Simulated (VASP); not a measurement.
Crystal: LaRu2.

```
CELL_PARAMETERS angstrom
0.00000 3.85500 3.85500
3.85500 0.00000 3.85500
3.85500 3.85500 0.00000
ATOMIC_POSITIONS crystal
La 0.75000 0.75000 0.75000
La 0.50000 0.50000 0.50000
Ru 0.12500 0.62500 0.12500
Ru 0.12500 0.12500 0.62500
Ru 0.62500 0.12500 0.12500
Ru 0.12500 0.12500 0.12500
```

Base run:

```yaml
Program: VASP 6.6.1
Functional: r2SCAN
Potentials_or_basis: VASP PAW PBE potentials, release 64 (La, Ru_pv)
Cutoff: 520 eV
k_mesh: 6 × 6 × 6
Occupations: fermi-dirac, width 0.05 eV
Spin: no spin polarisation
```

Its results: pressure -1.7 GPa.

Task: The run is repeated on the same cell with these changes: functional from r2SCAN to PBE. What comes out?

Result: Pressure 0.1 GPa.

Caveats: the PAW data sets were made with another functional, which shifts forces and pressure a little (some runs).

Of two timed runs behind this (inputs of 6 atoms), the shorter needed 21 min of wall time and the longer 42 min, on one MPI rank of Intel Xeon 6975P-C (Granite Rapids) or Intel Xeon Platinum 8175M (Skylake/Cascade Lake). The hosts were shared, so the times are rough.
